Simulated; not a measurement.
The system is YC2.

```xyz
3
Lattice="-1.8385 1.8385 3.0941 1.8385 -1.8385 3.0941 1.8385 1.8385 -3.0941" Properties=species:S:1:pos:R:3 pbc="T T T"
Y     0.0000    0.0000    0.0000
C     0.0000    0.0000    3.7432
C     0.0000    0.0000    2.4450
```

Base run:

```yaml
Program: an electronic-structure code
Functional: r2SCAN
Potentials_or_basis: built-in PAW
Cutoff: "500 eV (not typed: the program's choice for these potentials)"
k_mesh: 10 × 10 × 10
Occupations: fermi-dirac, width 0.05 eV
Spin: no spin polarisation
Hubbard_terms: Y d U = 5 eV
```

Its results: band gap on the k mesh none (metal or under the smearing width); pressure 5.1 GPa; largest force 0.116 eV/Å.

Task: The run is repeated on the same cell with these changes: hubbard terms from Y d U = 5 eV to Y d U = 3 eV. What comes out?

Result: Band gap on the k mesh none (metal or under the smearing width); pressure 2.7 GPa; largest force 0.161 eV/Å.

Caveats: U without spin polarisation on a metal has little footing; the PAW data sets come from PBE, with cores solved anew for the run's functional, which leaves a small shift of forces and pressure; the U is typed as a test and isn't derived for this compound.

Run times: of two timed runs behind this (r2SCAN+U single point; inputs of 3 atoms), the shorter needed 5.6 s of wall time and the longer 5.7 s, on 2 threads of Arm Neoverse V1. The hosts were shared with other jobs. The program was a development build.
